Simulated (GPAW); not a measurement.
# Cu (I4/mmm) in GPAW: further runs

The runs below take Cu through relaxation of cell and atoms, with PBEsol.

All numbers are computed with GPAW 26.7.0; they aren't measurements. Logs are shortened: lines on timing, memory, paths and dates and some standing lists are left out, and cuts for length are marked. The log counts tension as positive stress, the text compression.

## Step 1: The structure

The structure is tetragonal, space group I4/mmm (No. 139). Conventional cell: a = 2.886 Å, b = 2.886 Å, c = 2.752 Å, α = 90.00°, β = 90.00°, γ = 90.00°. Around Cu (site symmetry 4/mmm) lie 10 Cu at 2.46 to 2.75 Å.

This isn't the form of Cu at room conditions, which is fcc.

## Step 2: Relaxation of cell and atoms, PBEsol

The input, run.py:

```python
from ase import Atoms
from ase.filters import FrechetCellFilter
from ase.io import write
from ase.optimize import BFGS
from gpaw import GPAW, PW, setup_paths

setup_paths.insert(0, '.')

atoms = Atoms(['Cu'],
              cell=[[-1.44279332, 1.44279332, 1.37608145],
                    [1.44279332, -1.44279332, 1.37608145],
                    [1.44279332, 1.44279332, -1.37608145]],
              scaled_positions=[[0.0, 0.0, 0.0]],
              pbc=True)

calc = GPAW(mode=PW(600),
            xc='PBEsol',
            kpts={'size': (13, 13, 13), 'gamma': True},
            occupations={'name': 'fermi-dirac', 'width': 0.05},
            nbands=14,
            convergence={'density': 1e-05, 'forces': 0.0001},
            maxiter=150,
            txt='gpaw.txt')
atoms.calc = calc
opt = BFGS(FrechetCellFilter(atoms), trajectory='relax.traj', logfile='-')
done = opt.run(fmax=0.02, steps=60)
calc.write('gs.gpw')
write('result.traj', atoms)
print('Converged:', done)
print('Cell:', atoms.cell.cellpar().round(4))
print('Volume:', round(atoms.get_volume(), 4))
print(atoms.get_scaled_positions().round(5))
```

Potentials or basis: PAW data sets generated in the run's folder for this functional, pw.

Started as:

```
$ gpaw-setup -f PBEsol Cu
$ OMP_NUM_THREADS=1 python run.py
```

gpaw.txt:

```text
__  _  _
 | _ |_)|_||  |
 |__||  | ||/\| - 26.7.0

Input parameters:
  mode=PW(ecut=600.0),
  convergence={'density': 1e-05, 'forces': 0.0001},
  kpts=MonkhorstPack(size=(13, 13, 13), gamma=True),
  maxiter=150,
  nbands=14,
  occupations=Occupations(name='fermi-dirac', width=0.05),
  xc=XC(name='PBEsol')

Diagonalizing LCAO Hamiltonian
Converting LCAO to pw mode

       Cu

Atoms  # Å, Bohr magnetons
|   | symbol |        x |        y |        z |    initial magnetic moments |
|---|--------|----------|----------|----------|-----------------------------|
| 0 |     Cu | 0.000000 | 0.000000 | 0.000000 | ( 0.0000,  0.0000,  0.0000) |

Unit cell  # Å
| periodic |         x |         y |         z |  lengths |     angles |
|----------|-----------|-----------|-----------|----------|------------|
|      yes | -1.442793 |  1.442793 |  1.376081 | 2.461078 | 108.218096 |
|      yes |  1.442793 | -1.442793 |  1.376081 | 2.461078 | 108.218096 |
|      yes |  1.442793 |  1.442793 | -1.376081 | 2.461078 | 112.007635 |

Number of symmetries: 16
Symmetry operations  # r_c * U_cc + t_c -> r_c
|    | kind |            matrix            |
|----|------|------------------------------|
|  0 |  σ   |  1, 1, 1,  0, 0,-1,  0,-1, 0 |
|  1 |  C4  |  1, 1, 1,  0, 0,-1, -1, 0, 0 |
|  2 |  E   |  1, 0, 0,  0, 1, 0,  0, 0, 1 |
|  3 |  σ   |  1, 0, 0,  0, 1, 0, -1,-1,-1 |
|  4 |  σ   |  0, 1, 0,  1, 0, 0,  0, 0, 1 |
|  5 |  C2  |  0, 1, 0,  1, 0, 0, -1,-1,-1 |
|  6 |  C2  |  0, 0, 1, -1,-1,-1,  1, 0, 0 |
|  7 |  S4  |  0, 0, 1, -1,-1,-1,  0, 1, 0 |
|  8 |  C4  |  0, 0,-1,  1, 1, 1,  0,-1, 0 |
[... 117 lines left out ...]
SCF iterations
|iter     | |      energy | eigst |  dens |force |
|---------|-|-------------|-------|-------|------|
|iter:   1| |   -5.233624 | -0.43 |       |      |
|iter:   2| |   -4.841388 | -3.05 | -0.88 |      |
|iter:   3| |   -4.216502 | -1.94 | -0.98 |      |
|iter:   4| |   -4.206165 | -3.94 | -1.82 |      |
|iter:   5| |   -4.198761 | -3.60 | -1.96 |      |
|iter:   6| |   -4.198777 | -6.41 | -3.51 |      |
|iter:   7| |   -4.198781c| -6.12 | -3.63 |      |
|iter:   8| |   -4.198781c| -7.59c| -4.64 |      |
|iter:   9| |   -4.198781c| -8.06c| -5.08c|      |
|iter:  10| |   -4.198781c| -9.13c| -6.00c|-23.99c|

Converged in 10 steps
Energy contributions relative to reference atoms: (reference = -44984.480490)

Energy contributions:
  Kinetic:         -13.176782
  Coulomb:          10.576938
  Zero:              0.058644
  External:          0.000000
  Xc:               -1.656290
  Entropy:          -0.002584
  Spinorbit:         0.000000
  ----------------------------
  Free energy:      -4.200073
  Extrapolated:     -4.198781
[... 25 lines left out ...]
Stress tensor  # eV/Ang^3
|         x |         y |         z |
|-----------|-----------|-----------|
| -0.004103 |  0.000000 |  0.000000 |
|  0.000000 | -0.004103 | -0.000000 |
|  0.000000 | -0.000000 | -0.004021 |

Forces  # eV/Ang
|       x |        y |       z |
|---------|----------|---------|
| 0.00000 | -0.00000 | 0.00000 |  # Cu   0

Interpolating wave functions to new cell

       Cu

Atoms  # Å, Bohr magnetons
|   | symbol |        x |         y |         z |    initial magnetic moments |
|---|--------|----------|-----------|-----------|-----------------------------|
| 0 |     Cu | 0.000000 | -0.000000 | -0.000000 | ( 0.0000,  0.0000,  0.0000) |

Unit cell  # Å
| periodic |         x |         y |         z |  lengths |     angles |
|----------|-----------|-----------|-----------|----------|------------|
|      yes | -1.443763 |  1.443763 |  1.376987 | 2.462721 | 108.217748 |
|      yes |  1.443763 | -1.443763 |  1.376987 | 2.462721 | 108.217748 |
|      yes |  1.443763 |  1.443763 | -1.376987 | 2.462721 | 112.008348 |

Number of symmetries: 16
Symmetry operations  # r_c * U_cc + t_c -> r_c
|    | kind |            matrix            |
|----|------|------------------------------|
|  0 |  σ   |  1, 1, 1,  0, 0,-1,  0,-1, 0 |
|  1 |  C4  |  1, 1, 1,  0, 0,-1, -1, 0, 0 |
|  2 |  E   |  1, 0, 0,  0, 1, 0,  0, 0, 1 |
|  3 |  σ   |  1, 0, 0,  0, 1, 0, -1,-1,-1 |
|  4 |  σ   |  0, 1, 0,  1, 0, 0,  0, 0, 1 |
|  5 |  C2  |  0, 1, 0,  1, 0, 0, -1,-1,-1 |
|  6 |  C2  |  0, 0, 1, -1,-1,-1,  1, 0, 0 |
|  7 |  S4  |  0, 0, 1, -1,-1,-1,  0, 1, 0 |
|  8 |  C4  |  0, 0,-1,  1, 1, 1,  0,-1, 0 |
[... 117 lines left out ...]
SCF iterations
|iter     | |      energy | eigst |  dens |force |
|---------|-|-------------|-------|-------|------|
|iter:   1| |   -4.198961 | -4.58 |       |      |
|iter:   2| |   -4.198928 | -6.98 | -2.89 |      |
|iter:   3| |   -4.198873c| -6.03 | -2.97 |      |
|iter:   4| |   -4.198873c| -7.10 | -3.71 |      |
|iter:   5| |   -4.198873c| -6.55 | -3.88 |      |
|iter:   6| |   -4.198873c| -8.34c| -4.85 |      |
|iter:   7| |   -4.198873c| -7.79c| -4.95 |      |
|iter:   8| |   -4.198873c| -9.07c| -6.50c|      |
|iter:   9| |   -4.198873c|-10.16c| -6.72c|-25.32c|

Converged in 9 steps
Energy contributions relative to reference atoms: (reference = -44984.480490)

Energy contributions:
  Kinetic:         -13.240251
  Coulomb:          10.625157
  Zero:              0.058456
  External:          0.000000
  Xc:               -1.640939
  Entropy:          -0.002593
  Spinorbit:         0.000000
  ----------------------------
  Free energy:      -4.200170
  Extrapolated:     -4.198873
[... 25 lines left out ...]
Stress tensor  # eV/Ang^3
|         x |         y |         z |
|-----------|-----------|-----------|
| -0.002106 | -0.000000 |  0.000000 |
| -0.000000 | -0.002106 |  0.000000 |
|  0.000000 |  0.000000 | -0.001922 |

Forces  # eV/Ang
|        x |       y |        z |
|----------|---------|----------|
| -0.00000 | 0.00000 | -0.00000 |  # Cu   0

Interpolating wave functions to new cell

       Cu

Atoms  # Å, Bohr magnetons
|   | symbol |         x |         y |         z |    initial magnetic moments |
|---|--------|-----------|-----------|-----------|-----------------------------|
| 0 |     Cu | -0.000000 | -0.000000 | -0.000000 | ( 0.0000,  0.0000,  0.0000) |

Unit cell  # Å
| periodic |         x |         y |         z |  lengths |     angles |
|----------|-----------|-----------|-----------|----------|------------|
|      yes | -1.444767 |  1.444767 |  1.377862 | 2.464388 | 108.216173 |
|      yes |  1.444767 | -1.444767 |  1.377862 | 2.464388 | 108.216173 |
|      yes |  1.444767 |  1.444767 | -1.377862 | 2.464388 | 112.011575 |

Number of symmetries: 16
Symmetry operations  # r_c * U_cc + t_c -> r_c
|    | kind |            matrix            |
|----|------|------------------------------|
|  0 |  σ   |  1, 1, 1,  0, 0,-1,  0,-1, 0 |
|  1 |  C4  |  1, 1, 1,  0, 0,-1, -1, 0, 0 |
|  2 |  E   |  1, 0, 0,  0, 1, 0,  0, 0, 1 |
|  3 |  σ   |  1, 0, 0,  0, 1, 0, -1,-1,-1 |
|  4 |  σ   |  0, 1, 0,  1, 0, 0,  0, 0, 1 |
|  5 |  C2  |  0, 1, 0,  1, 0, 0, -1,-1,-1 |
|  6 |  C2  |  0, 0, 1, -1,-1,-1,  1, 0, 0 |
|  7 |  S4  |  0, 0, 1, -1,-1,-1,  0, 1, 0 |
|  8 |  C4  |  0, 0,-1,  1, 1, 1,  0,-1, 0 |
[... 117 lines left out ...]
SCF iterations
|iter     | |      energy | eigst |  dens |force |
|---------|-|-------------|-------|-------|------|
|iter:   1| |   -4.199019 | -4.42 |       |      |
|iter:   2| |   -4.198985 | -6.96 | -2.88 |      |
|iter:   3| |   -4.198929c| -6.02 | -2.97 |      |
|iter:   4| |   -4.198929c| -7.09 | -3.71 |      |
|iter:   5| |   -4.198929c| -6.54 | -3.87 |      |
|iter:   6| |   -4.198929c| -8.33c| -4.85 |      |
|iter:   7| |   -4.198929c| -7.78c| -4.94 |      |
|iter:   8| |   -4.198929c| -9.06c| -6.47c|      |
|iter:   9| |   -4.198929c|-10.14c| -6.67c|-24.72c|

Converged in 9 steps
Energy contributions relative to reference atoms: (reference = -44984.480490)

Energy contributions:
  Kinetic:         -13.304305
  Coulomb:          10.673833
  Zero:              0.058298
  External:          0.000000
  Xc:               -1.625454
  Entropy:          -0.002603
  Spinorbit:         0.000000
  ----------------------------
  Free energy:      -4.200230
  Extrapolated:     -4.198929
[... 25 lines left out ...]
Stress tensor  # eV/Ang^3
|         x |         y |         z |
|-----------|-----------|-----------|
| -0.000090 |  0.000000 | -0.000000 |
|  0.000000 | -0.000090 | -0.000000 |
| -0.000000 | -0.000000 |  0.000192 |

Forces  # eV/Ang
|        x |       y |       z |
|----------|---------|---------|
| -0.00000 | 0.00000 | 0.00000 |  # Cu   0

# Writing to gs.gpw (mode='')
```

Wall time 44 s (1 thread of Arm Neoverse V2, shared host); peak memory 0.18 GiB.

Results:

```
Free energy                            : -4.2002 eV
Relaxed volume                         : 11.50 Å³/atom
Relaxed cell                           : a = 2.464 Å, b = 2.464 Å, c = 2.464 Å, α = 108.22°, β = 108.22°, γ = 112.01°
Space group after relaxing (to 0.05 Å) : I4/mmm (No. 139)
Energy gained by relaxing              : 0.1 meV/atom
Ionic steps                            : 3
Pressure after relaxing                : 0.0 GPa
Band gap on the k mesh                 : none (metal or under the smearing width)
```

Step by step:
```
step  energy change (eV)  largest force (eV/Å)  pressure (GPa)  volume (Å³)
   1              0.0000                0.0000            0.65        11.46
   2             -0.0001                0.0000            0.33        11.48
   3             -0.0001                0.0000            0.00        11.50
```

Final structure:
```
Cu
1.0
    -1.44477    1.44477    1.37786
     1.44477   -1.44477    1.37786
     1.44477    1.44477   -1.37786
Cu
1
Direct
  0.00000 0.00000 0.00000
```

Levels at points of the mesh, in eV from the Fermi level:
| k point | band 4 | band 5 | band 6 | band 7 | band 8 | band 9 |
| --- | --- | --- | --- | --- | --- | --- |
| (0.00, 0.00, 0.00) | -3.04 | -2.18 | -1.97 | 25.35 | 25.35 | 26.63 |

Caveat: with this Cu data set, volumes or pressures lay over 1.5 % or 2 GPa off other programs in two to four cells of ten; the real-space grid changes only in steps as the cell moves.

## Step 3: Relaxation of cell and atoms, PBEsol, target pressure 2 GPa, at which the enthalpy is minimised

run.py: that of step 2 with these lines changed.

```diff
@@ -4,2 +4,3 @@
 from ase.optimize import BFGS
+from ase.units import GPa
 from gpaw import GPAW, PW, setup_paths
@@ -24,3 +25,3 @@
 atoms.calc = calc
-opt = BFGS(FrechetCellFilter(atoms), trajectory='relax.traj', logfile='-')
+opt = BFGS(FrechetCellFilter(atoms, scalar_pressure=2 * GPa), trajectory='relax.traj', logfile='-')
 done = opt.run(fmax=0.02, steps=60)
```

Potentials or basis: PAW data sets generated in the run's folder for this functional, pw.

Started as:

```
$ gpaw-setup -f PBEsol Cu
$ OMP_NUM_THREADS=1 python run.py
```

It took 45 s on 1 thread of Arm Neoverse V2, shared host; peak memory 0.17 GiB.

The run converged. Its results:

```
Free energy                                            : -4.1992 eV
Relaxed volume                                         : 11.37 Å³/atom
Relaxed cell                                           : a = 2.454 Å, b = 2.454 Å, c = 2.454 Å, α = 108.22°, β = 108.22°, γ = 112.01°
Space group after relaxing (to 0.05 Å)                 : I4/mmm (No. 139)
Energy change on relaxing (the enthalpy is what falls) : +0.9 meV/atom
Ionic steps                                            : 3
Pressure after relaxing                                : 2.0 GPa
Band gap on the k mesh                                 : none (metal or under the smearing width)
```

Step by step:
```csv
step,energy change (eV),largest force (eV/Å),pressure (GPa),volume (Å³)
1,0.0000,0.0000,0.65,11.46
2,0.0004,0.0000,1.34,11.41
3,0.0009,0.0000,2.00,11.37
```

Final structure:
```cif
data_structure
_symmetry_space_group_name_H-M 'P 1'
_symmetry_Int_Tables_number 1
_cell_length_a 2.4545
_cell_length_b 2.4545
_cell_length_c 2.4545
_cell_angle_alpha 108.219
_cell_angle_beta 108.219
_cell_angle_gamma 112.006
_cell_volume 11.37
loop_
_atom_site_label
_atom_site_type_symbol
_atom_site_fract_x
_atom_site_fract_y
_atom_site_fract_z
_atom_site_occupancy
Cu1 Cu 0.00000 0.00000 0.00000 1
```

Levels at points of the mesh, in eV from the Fermi level:
```csv
k point,band 4,band 5,band 6,band 7,band 8,band 9
"(0.00, 0.00, 0.00)",-3.08,-2.20,-1.99,25.48,25.48,26.77
```

Caveat: with this Cu data set, volumes or pressures lay over 1.5 % or 2 GPa off other programs in two to four cells of ten; the real-space grid changes only in steps as the cell moves.

## Step 4: Relaxation of cell and atoms, PBEsol, target pressure 5 GPa, at which the enthalpy is minimised

run.py: that of step 3 with these lines changed.

```diff
@@ -25,3 +25,3 @@
 atoms.calc = calc
-opt = BFGS(FrechetCellFilter(atoms, scalar_pressure=2 * GPa), trajectory='relax.traj', logfile='-')
+opt = BFGS(FrechetCellFilter(atoms, scalar_pressure=5 * GPa), trajectory='relax.traj', logfile='-')
 done = opt.run(fmax=0.02, steps=60)
```

Started as:

```
$ gpaw-setup -f PBEsol Cu
$ OMP_NUM_THREADS=1 python run.py
```

It took 47 s on 1 thread of Arm Neoverse V2, shared host; peak memory 0.18 GiB.

The run converged. Its results:

```yaml
Free_energy: -4.1946 eV
Relaxed_volume: 11.17 Å³/atom
Relaxed_cell: a = 2.440 Å, b = 2.440 Å, c = 2.440 Å, α = 108.22°, β = 108.22°, γ = 112.00°
Space_group_after_relaxing_to_0.05_Å: I4/mmm (No. 139)
Energy_change_on_relaxing_the_enthalpy_is_what_falls: +5.4 meV/atom
Ionic_steps: 3
Pressure_after_relaxing: 5.1 GPa
Band_gap_on_the_k_mesh: none (metal or under the smearing width)
```

Stress tensor (GPa, compression positive):
```
5.01 0.00 0.00
0.00 5.01 0.00
0.00 0.00 5.21
```

Step by step:
| step | energy change (eV) | largest force (eV/Å) | pressure (GPa) | volume (Å³) |
| --- | --- | --- | --- | --- |
| 1 | 0.0000 | 0.0000 | 0.65 | 11.46 |
| 2 | 0.0019 | 0.0000 | 2.92 | 11.31 |
| 3 | 0.0054 | 0.0000 | 5.08 | 11.17 |

Final structure:
```xyz
1
Lattice="-1.4306 1.4306 1.3647 1.4306 -1.4306 1.3647 1.4306 1.4306 -1.3647" Properties=species:S:1:pos:R:3 pbc="T T T"
Cu    0.0000    0.0000    0.0000
```

Levels at points of the mesh, in eV from the Fermi level:
| k point | band 3 | band 4 | band 5 | band 6 | band 7 | band 8 | band 9 | band 10 |
| --- | --- | --- | --- | --- | --- | --- | --- | --- |
| (0.00, 0.00, 0.00) | -3.14 | -3.14 | -2.23 | -2.02 | 25.68 | 25.68 | 26.96 | 29.33 |

Caveat: with this Cu data set, volumes or pressures lay over 1.5 % or 2 GPa off other programs in two to four cells of ten; the real-space grid changes only in steps as the cell moves.

## Step 5: Relaxation of cell and atoms, PBEsol, target pressure 10 GPa, at which the enthalpy is minimised

run.py: that of step 4 with these lines changed.

```diff
@@ -25,3 +25,3 @@
 atoms.calc = calc
-opt = BFGS(FrechetCellFilter(atoms, scalar_pressure=5 * GPa), trajectory='relax.traj', logfile='-')
+opt = BFGS(FrechetCellFilter(atoms, scalar_pressure=10 * GPa), trajectory='relax.traj', logfile='-')
 done = opt.run(fmax=0.02, steps=60)
```

Started as:

```
$ gpaw-setup -f PBEsol Cu
$ OMP_NUM_THREADS=1 python run.py
```

Wall time 58 s (1 thread of Arm Neoverse V2, shared host); peak memory 0.19 GiB.

It converged, with:

* Free energy: -4.1814 eV
* Relaxed volume: 10.90 Å³/atom
* Relaxed cell: a = 2.420 Å, b = 2.420 Å, c = 2.420 Å, α = 108.24°, β = 108.24°, γ = 111.96°
* Space group after relaxing (to 0.05 Å): I4/mmm (No. 139)
* Energy change on relaxing (the enthalpy is what falls): +18.6 meV/atom
* Ionic steps: 4
* Pressure after relaxing: 10.0 GPa
* Band gap on the k mesh: none (metal or under the smearing width)

Stress tensor (GPa, compression positive):
```
 9.86  0.00  0.00
 0.00  9.86  0.00
 0.00  0.00 10.27
```

The path:
```
step  energy change (eV)  largest force (eV/Å)  pressure (GPa)  volume (Å³)
   1              0.0000                0.0000            0.65        11.46
   2              0.0067                0.0000            5.72        11.13
   3              0.0197                0.0000           10.33        10.88
   4              0.0186                0.0000           10.00        10.90
```

Final structure:
```
CELL_PARAMETERS angstrom
-1.41854 1.41854 1.35405
1.41854 -1.41854 1.35405
1.41854 1.41854 -1.35405
ATOMIC_POSITIONS crystal
Cu 0.00000 0.00000 0.00000
```

Levels at points of the mesh, in eV from the Fermi level:
```tsv
k point	band 4	band 5	band 6	band 7	band 8	band 9
(0.00, 0.00, 0.00)	-3.22	-2.28	-2.06	25.96	25.96	27.24
```

Caveat: with this Cu data set, volumes or pressures lay over 1.5 % or 2 GPa off other programs in two to four cells of ten; the real-space grid changes only in steps as the cell moves.

## Step 6: Summary

```csv
cell,target pressure,gap on the mesh (eV),pressure (GPa)
relaxed,-,none,0.0
relaxed to 2 GPa,2 GPa,none,2.0
relaxed to 5 GPa,5 GPa,none,5.1
relaxed to 10 GPa,10 GPa,none,10.0
```

Alike in all rows: task relaxation of cell and atoms; level PBEsol; potentials or basis PAW data sets generated in the run's folder for this functional, pw; no spin polarisation; k mesh 13 × 13 × 13; cutoff (eV) 600; smearing fermi-dirac 0.05 eV.

Caveats: with this Cu data set, volumes or pressures lay over 1.5 % or 2 GPa off other programs in two to four cells of ten; the real-space grid changes only in steps as the cell moves.

Total energies depend on the potentials used, so only differences within one code and one set of settings carry meaning.
